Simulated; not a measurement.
All numbers below come from DFT PBE, scalar-relativistic, plane waves, PAW. All cells share a 420 eV cutoff and Γ-centred k meshes spaced at most about 0.3 Å⁻¹ (about 0.25 or finer for metals, 2π included). No spin polarisation.

Temperature and zero-point effects are left out.

Two relaxed structures of CaAl₂Ge₂:

A.

```xyz
5
Lattice="4.1377 0.0000 0.0000 0.0000 4.1377 0.0000 0.0000 0.0000 7.2091" Properties=species:S:1:pos:R:3 pbc="T T T"
Ca    0.0000    0.0000    4.9946
Al    0.0000    2.0688    0.4789
Al    2.0688    0.0000    0.4789
Ge    2.0688    2.0688    5.9677
Ge    0.0000    0.0000    1.9890
```

B.

```xyz
10
Lattice="0.0000 4.9687 5.1598 4.4426 0.0000 5.1598 4.4426 4.9687 0.0000" Properties=species:S:1:pos:R:3 pbc="T T T"
Ca    0.0000    0.0000    0.0000
Ca    2.2213    2.4844    2.5799
Al    4.4426    6.3666    5.1598
Al    4.4426    3.5709    5.1598
Al    6.6639    8.8509    7.7396
Al    6.6639    6.0552    7.7396
Ge    6.6639    7.4531    5.5865
Ge    4.4426    4.9687    7.3129
Ge    4.4426    4.9687    3.0066
Ge    6.6639    7.4531    9.8928
```

**Question.** Which form is favoured at zero pressure, and by what margin per atom?

**Answer.** B is lower, by 37 meV/atom. A has space group P4mm (No. 99), 24.7 Å³/atom and no gap on its mesh; B has space group Fddd (No. 70), 22.8 Å³/atom and no gap. Counting Ge atoms around Al and Ca (those within 1.25 times the shortest such distance or 1.15 times the sum of covalent radii, 1.27 where that leaves under three; a plus sign parts nearer from farther groups), A has Ca 5, Al 4 and B has Ca 2+4, Al 4. The denser one is the lower, and pressure would at first widen the difference. In A, around Ca lie 5 Ge at 3.01–3.08 Å and 4 Al at 3.40 Å; Al is surrounded by 4 Ge at 2.56–2.69 Å, 4 Al at 2.93 Å and 2 Ca at 3.40 Å; Ge on its first site is surrounded by 4 Al at 2.69 Å and 4 Ca at 3.08 Å; 1 more site not described. In B, around Ca lie 2 Ge at 3.01 Å, 4 Ge at 3.36 Å and 6 Al at 3.57 Å; around Al lie 4 Ge at 2.51–2.57 Å, 1 Al at 2.80 Å, 2 Al at 3.42 Å and 3 Ca at 3.57 Å; around Ge lie 4 Al at 2.51–2.57 Å, 1 Ca at 3.01 Å and 2 Ca at 3.36 Å. Both come from invented guesses. The lowest form computed isn't among them: it has space group P-3m1 (No. 164), 21.9 Å³/atom, is reached from a measured cell (COD) and lies 92 meV/atom below the best shown.

Cells relaxed within their symmetry can be saddle points. Some types were kept out of the candidates beforehand, so the set may lack a known form.
